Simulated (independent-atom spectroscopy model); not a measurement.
Model calculation of the refractive index n = 1 − δ + i β from Henke atomic scattering factors, independent atoms; the tables cover 30 eV to 30 keV.

The intended calculation: YbHCl, density 7.214 g/cm³, photon energy 1740 eV.

Question: The run returned δ = 2.757e-05 and β = 1.675e-05. What was wrong with the input?

Answer: The density was typed ten times too small, and δ and β scale with it. The sound input gives δ = 2.757e-04 and β = 1.675e-04. The typed input was:

```yaml
formula: YbHCl
density: 0.7214   # g/cm3
photon_energy: 1740   # eV
```
